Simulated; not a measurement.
# ZrZnN2: relaxation and properties

Aim: for ZrZnN2, relax cell and atoms and repeat the electronic structure at other levels of theory.

Computed with an electronic-structure code (DFT PBE, scalar-relativistic, plane waves, PAW, unless a step's input says otherwise).

## (1) The structure to begin with

It takes space group P3m1 (No. 156, trigonal). The conventional cell has a = 3.281 Å, b = 3.281 Å, c = 5.282 Å, α = 90.00°, β = 90.00°, γ = 120.00°. Around Zr (site symmetry 3m) lie 6 N at 2.13 to 2.33 Å. Zn (site symmetry 3m) is surrounded by 4 N at 1.94 to 2.14 Å. N (site symmetry 3m) has 3 Zn at 2.14 Å and 3 Zr at 2.33 Å as nearest neighbours. N (site symmetry 3m) is surrounded by 1 Zn at 1.94 Å and 3 Zr at 2.13 Å.

Coordinates:

```cif
data_structure
_symmetry_space_group_name_H-M 'P 1'
_symmetry_Int_Tables_number 1
_cell_length_a 3.2813
_cell_length_b 3.2813
_cell_length_c 5.2823
_cell_angle_alpha 90.000
_cell_angle_beta 90.000
_cell_angle_gamma 120.000
_cell_volume 49.25
loop_
_atom_site_label
_atom_site_type_symbol
_atom_site_fract_x
_atom_site_fract_y
_atom_site_fract_z
_atom_site_occupancy
Zr1 Zr 0.00000 0.00000 0.00213 1
Zn1 Zn 0.66667 0.33333 0.45003 1
N1 N 0.33333 0.66667 0.26049 1
N2 N 0.66667 0.33333 0.81732 1
```

Source of the structure: the Materials Project (structure only).

## (2) Probe: one point at the start

File input.yaml:

```yaml
crystal:
  lattice:
    - [3.2812552765, 0.0, 0.0]
    - [-1.6406276382, 2.8416504257, 0.0]
    - [0.0, 0.0, 5.28227338]
  atoms:
    - { symbol: Zr, position: [0.0, 0.0, 0.00213068] }
    - { symbol: Zn, position: [0.66666667, 0.33333333, 0.45002818] }
    - { symbol: "N", position: [0.33333333, 0.66666667, 0.26048738] }
    - { symbol: "N", position: [0.66666667, 0.33333333, 0.81732377] }
basis:
  ecutwfc: 420
kpoints:
  mp_grid: { grid: [6, 6, 4] }
hamiltonian:
  xc: pbe
scf:
  occupations: { method: gaussian, width: 0.1 }
output:
  forces: true
  stress: true
  eigenvalues: true
```

Run with:

```bash
> dft run input.yaml --threads 2 --pin off --max-ram 5120MiB --backend cpu --events-out ev --progress --plain --runs-dir out
```

Log, shortened:

```text
Warning: RAYON_NUM_THREADS=2 ignored (pool sized by the plan → 2); use --threads N
[...]
Pseudopotentials: kind: paw
Pseudopotential: Zr, paw, valence charge 12, recommended cutoff 420 eV (normal), Zr.paw
Pseudopotential: Zn, paw, valence charge 12, recommended cutoff 420 eV (normal), Zn.paw
Pseudopotential: N, paw, valence charge 5, recommended cutoff 420 eV (normal), N.paw
Functional definition: PBE
[...]
Crystal: 4 atoms, lattice volume = 49.253 Å³
Basis set: ecut = 420 eV, 989 PW (Γ), exchange–correlation on 48×48×72 points (8 copies of the dense FFT grid, shifted against one another)
Bands: 21, of which v1, the nominal top of the filled ones, is band 17 counted from 1 (16 counted from 0)
Symmetry: 6 space group operations
[...]
E sigma→0 (E₀):  -8274.461360 eV
Fermi energy:    12.724443 eV
[...]
--- Forces (eV/Å), atoms counted from 1 ---
  atom   1  Zr    -0.00000000     0.00000000     0.07689801
  atom   2  Zn     0.00000000     0.00000000    -0.00430567
  atom   3  N      0.00000000    -0.00000000    -0.08612924
  atom   4  N      0.00000000     0.00000000     0.01363141
[...]
--- Stress (GPa, compression-positive) ---
        2.428322       0.000000       0.000000
        0.000000       2.428322       0.000000
       -0.000000       0.000000       2.374515
  P = ⅓ Tr σ = 2.4104 GPa (24.104 kbar)
--- Band table (eV; the first three rows and the last of 24) ---
  k-point 0: bands = ["-36.6100", "-14.8678", "-14.3459", "-14.3459", "-2.8705", "-0.9111", "5.4849", "5.4849", "5.5490", "5.7750", "5.8546", "5.8546", "8.4408", "8.4408", "11.1790", "11.6710", "11.6710", "14.3455", "14.6126", "14.6126", "15.2292"]
[...]
```

It took 1.3 s on 2 threads of Arm Neoverse V2, shared host; peak memory 0.34 GiB.

Read-out: pressure 2.4 GPa, largest force 0.09 eV/Å, gap on this mesh 2.11 eV. The gap decides the next run's mesh: 9×9×6 points and a smearing of 0.02 eV.

## (3) Relaxing cell and atoms

input.yaml: that of step 2 with these lines changed.

```diff
@@ -13,3 +13,3 @@
 kpoints:
-  mp_grid: { grid: [6, 6, 4] }
+  mp_grid: { grid: [9, 9, 6] }
 hamiltonian:
@@ -17,3 +17,3 @@
 scf:
-  occupations: { method: gaussian, width: 0.1 }
+  occupations: { method: gaussian, width: 0.02 }
 output:
@@ -22 +22,10 @@
   eigenvalues: true
+  write_density: true
+  write_potential: true
+  elf: true
+  volumetric_format: npy
+relax:
+  adjacent_minimum: "off"
+  f_tol: 0.005
+  max_steps: 80
+  cell: { stress_tol: 0.05 }
```

Run with:

```bash
> dft run input.yaml --threads 2 --pin off --max-ram 5120MiB --backend cpu --events-out ev --progress --plain --runs-dir out
```

Log:

```text
Warning: RAYON_NUM_THREADS=2 ignored (pool sized by the plan → 2); use --threads N
Engine: dft, aarch64-unknown-linux-gnu
[... 5 set-up lines as earlier in the session ...]
  parameter kappa = 0.804
  parameter beta = 0.06672455060314922
  exchange = pbe_x(kappa = kappa, mu = beta*pi^2/3)
  correlation = pbe_c(beta = beta)
Crystal: 4 atoms, lattice volume = 49.253 Å³
Basis set: ecut = 420 eV, 989 PW (Γ), exchange–correlation on 48×48×72 points (8 copies of the dense FFT grid, shifted against one another)
Bands: 21, of which v1, the nominal top of the filled ones, is band 17 counted from 1 (16 counted from 0)
[... 1 set-up line as earlier in the session ...]
Space group: P3m1 (ITA 156), of the structure as read, at distance tolerance 3.7e-5 Å
k-points: 62 of 486 (time reversal used)
Non-local potential: Zr, projectors of the file, l = 0: 3, l = 1: 2, l = 2: 2, l = 3: 2
Non-local potential: Zn, projectors of the file, l = 0: 2, l = 1: 2, l = 2: 3, l = 3: 1
Non-local potential: N, projectors of the file, l = 0: 2, l = 1: 2, l = 2: 1
PAW form: soft (Blöchl's): semilocal exchange-correlation on the pseudo side does not see the compensation charge
PAW one-centre angular grid: Zr, 590 points (default); XC on 64 Gauss nodes
PAW one-centre angular grid: Zn, 590 points (default); XC on 64 Gauss nodes
PAW one-centre angular grid: N, 110 points (default); XC on 64 Gauss nodes
Initial density: superposition of atomic densities (neutral atoms: chi_scale 0, normalization atom), corrected by the library's trained network
Initial wavefunctions: pseudopotential atomic-orbital guess
Functional: x = pbe(κ = 0.804, μ = 0.2195149727645171), c = pbe(β = 0.06672455060314922)
SCF iter   1: F=—  HF=-8274.467826 eV  |F-HF|=—  |Δ(HF+E_count)|=         —  Δρ=3.80e-3  dr2=6.35e-3  ethr=1.77e-3  ⟨swp⟩=6.0  Hψ=6207  notcnv=0
preconditioner: auto → Resta (q_TF=auto, 2.565 Å⁻¹)  ε∞=5.9  [insulator: Δε(μ)=2.175 eV  Ē_g=13.466 eV  σ=0.020 eV  W_gap=1.00  n_scr=22 (ndim 8)  ℏωp=29.9 eV  f_vac=0.001  D(μ)=0.00/eV (n_scr^D=0)  ε∞_Penn≈5.9]
SCF iter   2: F=—  HF=-8274.466711 eV  |F-HF|=—  |Δ(HF+E_count)|=   1.12e-3  Δρ=1.82e-3  dr2=1.11e-3  ethr=1.87e-5  ⟨swp⟩=2.7  Hψ=2765  notcnv=0
SCF iter   3: F=—  HF=-8274.466657 eV  |F-HF|=—  |Δ(HF+E_count)|=   5.37e-5  Δρ=7.44e-4  dr2=3.11e-4  ethr=3.27e-6  ⟨swp⟩=2.5  Hψ=2155  notcnv=0
SCF iter   4: F=—  HF=-8274.466636 eV  |F-HF|=—  |Δ(HF+E_count)|=   2.15e-5  Δρ=2.79e-4  dr2=3.44e-5  ethr=9.15e-7  ⟨swp⟩=2.0  Hψ=1983  notcnv=0
SCF iter   5: F=—  HF=-8274.466596 eV  |F-HF|=—  |Δ(HF+E_count)|=   3.99e-5  Δρ=1.23e-4  dr2=8.87e-6  ethr=1.01e-7  ⟨swp⟩=2.0  Hψ=1981  notcnv=0
SCF iter   6: F=—  HF=-8274.466594 eV  |F-HF|=—  |Δ(HF+E_count)|=   1.15e-6  Δρ=4.25e-5  dr2=1.46e-6  ethr=2.61e-8  ⟨swp⟩=2.0  Hψ=1932  notcnv=0
SCF iter   7: F=—  HF=-8274.466595 eV  |F-HF|=—  |Δ(HF+E_count)|=   4.58e-8  Δρ=1.95e-5  dr2=2.00e-7  ethr=4.30e-9  ⟨swp⟩=2.9  Hψ=2138  notcnv=0
SCF iter   8: F=-8274.466595 eV  HF=-8274.466595 eV  |F-HF|=5.60e-9  |Δ(HF+E_count)|=   1.22e-8  Δρ=5.19e-6  dr2=1.18e-8  ethr=2.94e-10  ⟨swp⟩=8.0  Hψ=7972  notcnv=0
SCF 1 converged in 8 iterations: F = -8274.466595 eV  dr2 = 1.18e-8
relax step   1: F+E_penalty+E_count = -8274.46659453 eV  Δ(F+E_penalty+E_count) = +0.000e0 eV  max|allowed force component| = 8.162e-2 eV/Å  Δτ_max = 0.0000 Å  P = +2.412 GPa  Ω = 49.253 Å³  (8 SCF iters, dr2 threshold 1.00e-7 eV, accepted)
Crystal: 4 atoms, lattice volume = 49.865 Å³
Initial density: handed on by an earlier stage of this run
Initial wavefunctions: those handed on with the density
iter 1 solved again at ethr=1.09e-5 eV; its pass at ethr=3.10e-3 eV (dr2=3.71e-3 eV) is discarded
SCF iter   1: F=—  HF=-8274.470363 eV  |F-HF|=—  |Δ(HF+E_count)|=         —  Δρ=2.16e-3  dr2=3.63e-3  ethr=1.09e-5  ⟨swp⟩=2.3  Hψ=7577  notcnv=0
preconditioner: auto → Resta (q_TF=auto, 2.560 Å⁻¹)  ε∞=5.9  [insulator: Δε(μ)=2.112 eV  Ē_g=13.387 eV  σ=0.020 eV  W_gap=1.00  n_scr=22 (ndim 8)  ℏωp=29.7 eV  f_vac=0.001  D(μ)=0.00/eV (n_scr^D=0)  ε∞_Penn≈5.9]
SCF iter   2: F=—  HF=-8274.469515 eV  |F-HF|=—  |Δ(HF+E_count)|=   8.49e-4  Δρ=6.07e-4  dr2=5.22e-4  ethr=1.07e-5  ⟨swp⟩=2.1  Hψ=2247  notcnv=0
SCF iter   3: F=—  HF=-8274.469394 eV  |F-HF|=—  |Δ(HF+E_count)|=   1.21e-4  Δρ=3.34e-4  dr2=1.17e-4  ethr=1.53e-6  ⟨swp⟩=2.0  Hψ=1883  notcnv=0
SCF iter   4: F=—  HF=-8274.469342 eV  |F-HF|=—  |Δ(HF+E_count)|=   5.14e-5  Δρ=1.54e-4  dr2=1.02e-5  ethr=3.43e-7  ⟨swp⟩=2.0  Hψ=1980  notcnv=0
SCF iter   5: F=—  HF=-8274.469342 eV  |F-HF|=—  |Δ(HF+E_count)|=   7.98e-7  Δρ=7.46e-5  dr2=2.59e-6  ethr=3.00e-8  ⟨swp⟩=2.0  Hψ=1832  notcnv=0
SCF iter   6: F=-8274.469343 eV  HF=-8274.469343 eV  |F-HF|=2.93e-10  |Δ(HF+E_count)|=   1.32e-6  Δρ=2.11e-5  dr2=2.76e-7  ethr=1.18e-9  ⟨swp⟩=6.7  Hψ=9068  notcnv=0
SCF 2 converged in 6 iterations: F = -8274.469343 eV  dr2 = 2.76e-7
relax step   2: F+E_penalty+E_count = -8274.46934288 eV  Δ(F+E_penalty+E_count) = -2.748e-3 eV  max|allowed force component| = 1.137e-1 eV/Å  Δτ_max = 0.0011 Å  P = -0.036 GPa  Ω = 49.865 Å³  energy of the carried Pulay correction = -1.696e-3 eV  (6 SCF iters, dr2 threshold 4.00e-7 eV, accepted)
Crystal: 4 atoms, lattice volume = 49.903 Å³
iter 1 solved again at ethr=2.69e-7 eV; its pass at ethr=3.10e-3 eV (dr2=9.15e-5 eV) is discarded
SCF iter   1: F=—  HF=-8274.470108 eV  |F-HF|=—  |Δ(HF+E_count)|=         —  Δρ=5.32e-4  dr2=8.82e-5  ethr=2.69e-7  ⟨swp⟩=2.2  Hψ=7922  notcnv=0
preconditioner: auto → Resta (q_TF=auto, 2.559 Å⁻¹)  ε∞=5.9  [insulator: Δε(μ)=2.113 eV  Ē_g=13.375 eV  σ=0.020 eV  W_gap=1.00  n_scr=22 (ndim 8)  ℏωp=29.7 eV  f_vac=0.001  D(μ)=0.00/eV (n_scr^D=0)  ε∞_Penn≈5.9]
SCF iter   2: F=—  HF=-8274.470071 eV  |F-HF|=—  |Δ(HF+E_count)|=   3.72e-5  Δρ=2.33e-4  dr2=1.42e-5  ethr=2.59e-7  ⟨swp⟩=2.0  Hψ=2046  notcnv=0
SCF iter   3: F=—  HF=-8274.470070 eV  |F-HF|=—  |Δ(HF+E_count)|=   7.41e-7  Δρ=1.27e-4  dr2=4.70e-6  ethr=4.17e-8  ⟨swp⟩=2.0  Hψ=1970  notcnv=0
SCF iter   4: F=—  HF=-8274.470070 eV  |F-HF|=—  |Δ(HF+E_count)|=   4.75e-7  Δρ=4.36e-5  dr2=7.28e-7  ethr=1.38e-8  ⟨swp⟩=2.0  Hψ=1913  notcnv=0
SCF iter   5: F=-8274.470070 eV  HF=-8274.470070 eV  |F-HF|=3.77e-8  |Δ(HF+E_count)|=   1.04e-7  Δρ=1.61e-5  dr2=1.43e-7  ethr=1.18e-9  ⟨swp⟩=9.6  Hψ=9865  notcnv=0
SCF 3 converged in 5 iterations: F = -8274.470070 eV  dr2 = 1.43e-7
  Residual-converged pass: ⟨swp⟩=1.0  Hψ=1550  notcnv=0  max |occ|·‖R‖ = 7.1e-9 eV (tolerance 1.0e-8 eV)  dr2=1.43e-7  dr2_onsite=3.05e-8  max |Δocc| = 0.0e0
relax step   3: F+E_penalty+E_count = -8274.47007034 eV  Δ(F+E_penalty+E_count) = -7.275e-4 eV  max|allowed force component| = 5.470e-2 eV/Å  Δτ_max = 0.0051 Å  P = -0.038 GPa  Ω = 49.903 Å³  energy of the carried Pulay correction = -1.802e-3 eV  (5 SCF iters, dr2 threshold 4.00e-7 eV, accepted)
[... 8 lines left out ...]
relax step   4: F+E_penalty+E_count = -8274.47017185 eV  Δ(F+E_penalty+E_count) = -1.015e-4 eV  max|allowed force component| = 3.152e-2 eV/Å  Δτ_max = 0.0043 Å  P = +0.037 GPa  Ω = 49.909 Å³  energy of the carried Pulay correction = -1.817e-3 eV  (4 SCF iters, dr2 threshold 1.87e-7 eV, accepted)
[... 8 lines left out ...]
relax step   5: F+E_penalty+E_count = -8274.47018669 eV  Δ(F+E_penalty+E_count) = -1.483e-5 eV  max|allowed force component| = 1.063e-2 eV/Å  Δτ_max = 0.0010 Å  P = -0.004 GPa  Ω = 49.914 Å³  energy of the carried Pulay correction = -1.832e-3 eV  (4 SCF iters, dr2 threshold 6.21e-8 eV, accepted)
[... 10 lines left out ...]
relax step   6: F+E_penalty+E_count = -8274.47020156 eV  Δ(F+E_penalty+E_count) = -1.487e-5 eV  max|allowed force component| = 8.746e-3 eV/Å  Δτ_max = 0.0006 Å  P = +0.003 GPa  Ω = 49.910 Å³  energy of the carried Pulay correction = -1.821e-3 eV  (6 SCF iters, dr2 threshold 7.06e-9 eV, accepted)
[... 8 lines left out ...]
relax step   7: F+E_penalty+E_count = -8274.47019847 eV  Δ(F+E_penalty+E_count) = +3.085e-6 eV  max|allowed force component| = 7.719e-5 eV/Å  Δτ_max = 0.0003 Å  P = +0.000 GPa  Ω = 49.912 Å³  energy of the carried Pulay correction = -1.826e-3 eV  (4 SCF iters, dr2 threshold 4.78e-9 eV, accepted)
[... 10 lines left out ...]
relax step   8: F+E_penalty+E_count = -8274.47216095 eV  Δ(F+E_penalty+E_count) = -1.962e-3 eV  max|allowed force component| = 7.647e-4 eV/Å  Δτ_max = 0.0000 Å  P = +0.047 GPa  Ω = 49.912 Å³  stress off target by 6.42e-2 GPa  SCF on the basis re-selected at this cell (its energy is not comparable with the rows above)  (7 SCF iters)
[... 9 lines left out ...]
relax step   9: F+E_penalty+E_count = -8274.47211829 eV  Δ(F+E_penalty+E_count) = +4.266e-5 eV  max|allowed force component| = 4.720e-4 eV/Å  Δτ_max = 0.0001 Å  P = -0.012 GPa  Ω = 49.928 Å³  energy of the carried Pulay correction = -4.475e-5 eV  (4 SCF iters, dr2 threshold 1.03e-8 eV, accepted)
iter 1 solved again at ethr=9.30e-8 eV; its pass at ethr=3.10e-3 eV (dr2=3.16e-5 eV) is discarded
SCF iter   1: F=—  HF=-8274.472171 eV  |F-HF|=—  |Δ(HF+E_count)|=         —  Δρ=6.89e-6  dr2=1.08e-8  ethr=9.30e-8  ⟨swp⟩=3.3  Hψ=9358  notcnv=0
SCF iter   2: F=—  HF=-8274.472147 eV  |F-HF|=—  |Δ(HF+E_count)|=   2.48e-5  Δρ=3.98e-6  dr2=5.43e-9  ethr=3.18e-11  ⟨swp⟩=3.1  Hψ=3003  notcnv=0
SCF iter   3: F=—  HF=-8274.472147 eV  |F-HF|=—  |Δ(HF+E_count)|=  7.28e-12  Δρ=2.45e-6  dr2=2.18e-9  ethr=1.60e-11  ⟨swp⟩=2.0  Hψ=1629  notcnv=0
SCF iter   4: F=—  HF=-8274.472147 eV  |F-HF|=—  |Δ(HF+E_count)|=  9.50e-10  Δρ=9.56e-7  dr2=3.86e-10  ethr=6.41e-12  ⟨swp⟩=2.0  Hψ=1799  notcnv=0
SCF iter   5: F=—  HF=-8274.472147 eV  |F-HF|=—  |Δ(HF+E_count)|=  2.18e-11  Δρ=6.37e-7  dr2=8.58e-11  ethr=1.14e-12  ⟨swp⟩=2.0  Hψ=1986  notcnv=0
SCF iter   6: F=—  HF=-8274.472147 eV  |F-HF|=—  |Δ(HF+E_count)|=  1.46e-11  Δρ=4.98e-7  dr2=4.46e-11  ethr=1.00e-12  ⟨swp⟩=6.0  Hψ=5785  notcnv=0
SCF iter   7: F=-8274.472147 eV  HF=-8274.472147 eV  |F-HF|=0.00e0  |Δ(HF+E_count)|=  1.82e-11  Δρ=1.36e-7  dr2=3.15e-12  ethr=1.00e-12  ⟨swp⟩=5.1  Hψ=5495  notcnv=0
SCF 10 converged in 7 iterations: F = -8274.472147 eV  dr2 = 3.15e-12
relax step  10: F+E_penalty+E_count = -8274.47214654 eV  Δ(F+E_penalty+E_count) = -2.825e-5 eV  max|allowed force component| = 4.896e-4 eV/Å  Δτ_max = 0.0000 Å  P = -0.011 GPa  Ω = 49.928 Å³  stress off target by 1.34e-2 GPa  SCF on the basis re-selected at this cell (its energy is not comparable with the rows above)  (7 SCF iters)
basis re-selected at this cell: Δ(F+E_penalty+E_count) = -2.825e-5 eV, ΔP = +0.001 GPa vs the last step (what re-selecting the basis moved, of the pressure what is left beyond the Pulay correction that the steps carried, after the strain that the cell walked since its last selection, with what the two solves' SCF thresholds leave and, on support functions, any second-order correction that the steps lacked; it is no measure of the basis error at this ecutwfc). This SCF's stress stands 1.34e-2 GPa from its target on what of the cell is left free (relax.cell.stress_tol is 5.00e-2 GPa) and its largest allowed force component is 4.90e-4 eV/Å (relax.f_tol is 5.00e-3 eV/Å): within both
SCF converged after 7 iterations
Free energy (F): -8274.472147 eV
Harris-Foulkes:  -8274.472147 eV  (|F-HF|=0.00e0)
Internal energy: -8274.472147 eV  (E = F + TS)
E sigma→0 (E₀):  -8274.472147 eV
Fermi energy:    12.508823 eV
--- Per-component energies (eV) ---
  E_band       = -9.219077
  E_kinetic    = 725.906244
  E_local      = -2586.901871  (includes V_loc(G=0)·N_el)
  E_nonlocal   = 782.912263
  E_hartree    = 990.666613
  E_xc         = -420.517446
  E_vxc        = -397.668305  (∫ρ·V_xc dr)
  E_paw        = -5035.706521  (= ΣΔE_a)
  E_vpaw       = -514.800438  (= ΣTr[D̂ρ^β])
  E_aug_tail   = -0.000197  (compensation charges beyond the density's cutoff)
  E_ewald      = -2730.831231
  E_smearing   = -0.000000  (= −TS)
  E_closure    = -0.000000  (closes the sum)
  Σ components = -8274.472147   (vs F -8274.472147, Δ=0.00e0)
--- Forces (eV/Å), atoms counted from 1 ---
  atom   1  Zr     0.00000000    -0.00000000    -0.00048979
  atom   2  Zn     0.00000000    -0.00000000     0.00002184
  atom   3  N     -0.00000000     0.00000000     0.00012461
  atom   4  N      0.00000000     0.00000000     0.00034258
  max |Σ_I F_I| component: 7.60e-7 eV/Å
--- Stress (GPa, compression-positive) ---
       -0.013360       0.000000       0.000000
        0.000000      -0.013360      -0.000000
        0.000000      -0.000000      -0.006643
  P = ⅓ Tr σ = -0.0111 GPa (-0.111 kbar)
--- Band table (eV; the first three rows and the last of 62) ---
  k-point 0: bands = ["-36.8532", "-15.0963", "-14.5934", "-14.5934", "-3.0114", "-1.0867", "5.2983", "5.2983", "5.3601", "5.6098", "5.6473", "5.6473", "8.2622", "8.2622", "10.9448", "11.4474", "11.4474", "14.0307", "14.3770", "14.3770", "14.9970"]
  k-point 1: bands = ["-36.8532", "-15.0979", "-14.5934", "-14.5934", "-2.9313", "-1.2001", "5.0929", "5.2860", "5.2860", "5.6458", "5.6458", "6.0912", "8.3274", "8.3274", "10.4101", "11.3565", "11.3565", "14.3254", "14.3437", "14.3437", "15.2923"]
  k-point 2: bands = ["-36.8532", "-15.1011", "-14.5934", "-14.5934", "-2.7332", "-1.4630", "4.9061", "5.2624", "5.2624", "5.6424", "5.6424", "6.8480", "8.4671", "8.4671", "9.3953", "11.1652", "11.1652", "14.2841", "14.2841", "14.5886", "16.1291"]
  k-point 61: bands = ["-36.7635", "-15.1915", "-15.0907", "-14.8932", "-1.6000", "-1.3058", "5.0769", "5.2637", "5.5375", "5.6424", "5.8329", "6.5894", "8.3099", "8.6699", "9.4617", "9.5130", "9.7393", "14.6111", "15.1091", "15.2622", "17.5210"]
--- Relaxed structure (8 steps of the walk, 8 accepted, 2 SCFs on fresh bases) ---
  F+E_penalty+E_count = -8274.47214654 eV   max|allowed force component| = 4.896e-4 eV/Å   (the final SCF, on the basis selected at the relaxed cell)
  cell:  # Å, volume = 49.9283 Å³
    - [3.294837140985103, -2.898696310667459e-11, -4.827193278377958e-33]
    - [-1.647418570467448, 2.853412665440083, -9.530609098441749e-33]
    - [-7.770975558645894e-33, -2.2202787310416844e-32, 5.310658626816503]
  atoms:
    - { symbol: Zr, position: [-6.476300983873252e-17, 2.7755575719026484e-17, 0.0027305718223724477] }
    - { symbol: Zn, position: [0.6666666666666667, 0.3333333333333333, 0.4507176390842147] }
    - { symbol: N, position: [0.3333333333333332, 0.6666666666666666, 0.2585784969893659] }
    - { symbol: N, position: [0.6666666666666667, 0.3333333333333333, 0.8179433021040466] }
```

It took 38 s on 2 threads of Arm Neoverse V2, shared host; peak memory 0.41 GiB.

The steps of the relaxation:

| step | E - E(step 1) (eV/cell) | largest force component (eV/Å) | pressure (GPa) | volume (Å³) |
| --- | --- | --- | --- | --- |
| 1 | 0.0000 | 0.0816 | 2.41 | 49.25 |
| 2 | -0.0027 | 0.1137 | -0.04 | 49.86 |
| 3 | -0.0035 | 0.0547 | -0.04 | 49.90 |
| 4 | -0.0036 | 0.0315 | 0.04 | 49.91 |
| 5 | -0.0036 | 0.0106 | 0.00 | 49.91 |
| 6 | -0.0036 | 0.0087 | 0.00 | 49.91 |
| 7 | -0.0036 | 0.0001 | 0.00 | 49.91 |
| 8 | -0.0056 | 0.0008 | 0.05 | 49.91 |
| 9 | -0.0055 | 0.0005 | -0.01 | 49.93 |
| 10 | -0.0056 | 0.0005 | -0.01 | 49.93 |

Step 1 is the start. Steps 8, 10 each repeat the geometry before them on a plane-wave basis chosen anew, so the energy can jump there without any move.

|  | before | after | change |
| --- | --- | --- | --- |
| a (Å) | 3.281 | 3.295 | +0.4 % |
| b (Å) | 3.281 | 3.295 | +0.4 % |
| c (Å) | 5.282 | 5.311 | +0.5 % |
| volume (Å³/atom) | 12.31 | 12.48 | +1.4 % |
| shortest distance (Å) | 1.940 | 1.950 | +0.5 % |
| space group (0.01 Å) | P3m1 | P3m1 | same |

Forces and stress were held to the start's 6 operations: a distortion of lower symmetry was not tested.

Density in a lattice plane of the grid's cell (edges 3.29 and 5.31 Å, at 0.333 of the third edge), which holds Zn and N.

Ten even steps from ' ' (0.05 e/Å³) to '@' (36.86 e/Å³):
```
                            
                            
                            
                            
                            
                            
                            
                            
                            
                ::++==..    
                ==@@%%::    
                ::++==..    
                            
                            
                            
                            
                            
                            
                            
                            
```
Columns run along the first of these edges and rows up along the second, over one cell in 14 and 20 even steps from the bottom left corner. Atoms in the plane (fractional): Zn at (0.67, 0.45), N at (0.67, 0.82).

ELF in the same plane.

Values, 12 rows by 8 columns:
```
0.21 0.20 0.16 0.33 0.77 0.74 0.77 0.67
0.43 0.08 0.13 0.62 0.79 0.25 0.46 0.81
0.50 0.09 0.17 0.64 0.79 0.59 0.68 0.79
0.26 0.06 0.11 0.35 0.56 0.66 0.64 0.51
0.13 0.06 0.08 0.15 0.17 0.13 0.15 0.17
0.14 0.12 0.13 0.16 0.09 0.00 0.01 0.15
0.16 0.32 0.28 0.16 0.07 0.00 0.00 0.12
0.33 0.59 0.54 0.24 0.15 0.10 0.12 0.16
0.48 0.62 0.59 0.40 0.19 0.16 0.16 0.22
0.26 0.32 0.31 0.23 0.14 0.12 0.12 0.16
0.13 0.26 0.21 0.09 0.10 0.17 0.15 0.09
0.18 0.38 0.31 0.13 0.38 0.64 0.59 0.25
```
Columns run along the first of these edges and rows up along the second, over one cell in 8 and 12 even steps from the bottom left corner. Atoms in the plane (fractional): Zn at (0.67, 0.45), N at (0.67, 0.82).

Both are smooth fields of the valence electrons: close to the nuclei they are not physical.

Maxima of ELF outside the ion cores: 0.84 in the shell around N, 0.6 Å from N.

(Continued in part 2 of 3.)
